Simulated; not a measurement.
**Structure search for Cr3B4**

Level of theory: DFT PBE, scalar-relativistic, plane waves, PAW. All cells share a 420 eV cutoff and Γ-centred k meshes spaced at most about 0.3 Å⁻¹ (about 0.25 or finer for metals, 2π included). Spin is collinear in cells that carry moments; the others ran without spin or lost their moments.

The zero of energy is the elements' standard structures at the same level; no fitted shifts are applied.

All energies are static (0 K, no zero-point motion). The comparison covers the computed candidates alone. A magnetic state wasn't ruled out in cells without spin, among them Immm, Im-3m. The magnetic state reached may not be the lowest.

Invented guesses and database cells were relaxed alike, and ends that match in structure, energy and magnetic state were merged. ΔE counts from the first row. Coordination counts B atoms around Cr (those within 1.25 times the shortest such distance or 1.15 times the sum of covalent radii, 1.27 where that leaves under three; a plus sign parts nearer from farther groups; a slash parts the counts of unlike sites). The ends were matched against large subsets of the Crystallography Open Database and the Materials Project, so a missing match doesn't prove that a structure is unreported.

```tsv
#	reached from	type and space group	atoms	Å³/atom	coordination	ΔE (meV/atom)	gap on mesh (eV)	moments	in databases	checks
1	a cell as deposited in COD	Immm (No. 71)	7	8.0	Cr 7/12	0	0.00	none	COD	no imaginary mode at Γ (other wave vectors untested)
2	a cell proposed by chemical analogy	R-3m (No. 166)	7	8.3	Cr 6/12	118	0.00	none	no match	-
3	random cell	P6/mmm (No. 191)	7	8.5	Cr 6/12	201	0.00	none	no match	-
4	Nb3S4 type (P-3m1)	P-3m1 (No. 164)	7	8.5	Cr 6/9	275	0.00	none	no match	-
5	random cell	Cmmm (No. 65)	7	8.4	Cr 4/8	378	0.00	parallel, 1.1 μB	no match	-
6	random cell with space group Im-3m	Im-3m (No. 229)	7	9.0	Cr 8	802	0.00	none	no match	-
7	random cell	Cmmm (No. 65)	7	10.5	Cr 2+4	1911	0.00	none	no match	-
8	random cell	I4/mmm (No. 139)	7	17.9	Cr 4/2+4	2533	0.00	parallel, 0.7 μB	no match	-
```

The lowest: Space group Immm (No. 71), orthorhombic, a = 2.919 Å, b = 2.938 Å, c = 13.019 Å. Cr on a site of symmetry mm2 has 7 B at 2.13–2.27 Å; around Cr on a site of symmetry mmm lie 12 B at 2.24–2.34 Å; around B on its first site lie 2 B at 1.75 Å and 7 Cr at 2.15–2.34 Å; around B on its second site lie 3 B at 1.73–1.75 Å and 6 Cr at 2.13–2.24 Å. Its energy over the elements is −0.46 eV/atom. It is a structure that the Crystallography Open Database (COD) lists.

```
Cr B
1.0
    -1.45928    1.46904    6.50950
     1.45928   -1.46904    6.50950
     1.45928    1.46904   -6.50950
Cr B
3 4
Direct
  0.81418 0.81418 0.00000
  0.18582 0.18582 0.00000
  0.50000 0.00000 0.50000
  0.64002 0.64002 0.00000
  0.35998 0.35998 0.00000
  0.06641 0.56641 0.50000
  0.93359 0.43359 0.50000
```

The second: Space group R-3m (No. 166), trigonal, a = 2.949 Å, c = 23.061 Å. Around Cr on a site of symmetry 3m lie 6 B at 2.15–2.17 Å; around Cr on a site of symmetry -3m lie 12 B at 2.26–2.27 Å; B on its first site has 3 B at 1.70 Å and 6 Cr at 2.17–2.26 Å; B on its second site is surrounded by 3 B at 1.70 Å and 6 Cr at 2.15–2.27 Å. Counting B atoms around Cr, the first has Cr 7/12 and the second has Cr 6/12. The first holds B–B chains (shortest 1.73 Å); the second holds B–B nets (shortest 1.70 Å). Shaken at random and relaxed again, row 1 came back. Cells without such a test can be saddle points.

```
Cr B
1.0
     1.47449    0.85130    7.68699
    -1.47449    0.85130    7.68699
     0.00000   -1.70259    7.68699
Cr B
3 4
Cartesian
  0.0000 0.0000 2.8221
  0.0000 0.0000 20.2389
  0.0000 0.0000 0.0000
  0.0000 0.0000 9.1696
  0.0000 0.0000 16.8750
  0.0000 0.0000 13.8913
  0.0000 0.0000 6.1860
```

Some structure types and database cells were kept out of the candidates from the start, so a known form may be missing.
